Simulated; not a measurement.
**CuPt under changes of volume**

One of the cells (13.644 Å³/atom); the others are scaled copies at fixed shape and fractional positions:

```xyz
2
Lattice="1.3623 0.7865 4.2445 -1.3623 0.7865 4.2445 0.0000 -1.5730 4.2445" Properties=species:S:1:pos:R:3 pbc="T T T"
Pt    0.0000    0.0000    6.3667
Cu    0.0000    0.0000    0.0000
```

The cell comes from a database or a generator and needn't be the stable form of this composition.

```yaml
Program: an electronic-structure code
Functional: PBEsol
Potentials_or_basis: built-in PAW
Cutoff: "420 eV (not typed: the program's choice for these potentials)"
k_mesh: 11 × 11 × 11
Occupations: fermi-dirac, width 0.05 eV
Spin: no spin polarisation
```

```tsv
volume (Å³/atom)	energy over the lowest point (meV/atom)	pressure (GPa)
12.825	19.42	11.3
13.098	5.13	5.6
13.371	0.00	0.5
13.644	2.95	-3.9
13.916	?	?
14.189	29.27	-11.3
14.462	51.06	-14.3
```

Q: What does the run at 13.916 Å³/atom give?

A: Energy over the lowest point 12.98 meV/atom; pressure -7.8 GPa.

Worked out: A Birch-Murnaghan fit of order 3 (a polynomial in V^(-2/3)) to the other rows has its minimum at 13.40 Å³/atom with B0 = V·E''(V) = 229 GPa and B' = 5.3 at fixed shape and positions, which overstates the stiffness. It gives 12.97 meV/atom at 13.916 Å³/atom, against the run's 12.98, and -dE/dV = -7.8 GPa, against -7.8.

Energies are extrapolated to zero smearing.

Caveats: the PAW data sets come from PBE, with cores solved anew for the run's functional, which leaves a small shift of forces and pressure.

Time and hardware: 7 timed runs behind this (PBEsol single point; inputs of 2 atoms) took 3 to 4.6 s of wall time each (median 3.2 s), on one thread of Intel Xeon at 2.3 GHz. Launch command: `dft run input.yaml --threads 1 --pin off --max-ram 3584MiB --backend cpu --events-out ev --progress --plain --runs-dir out`. The hosts were shared, and the program was a development build.
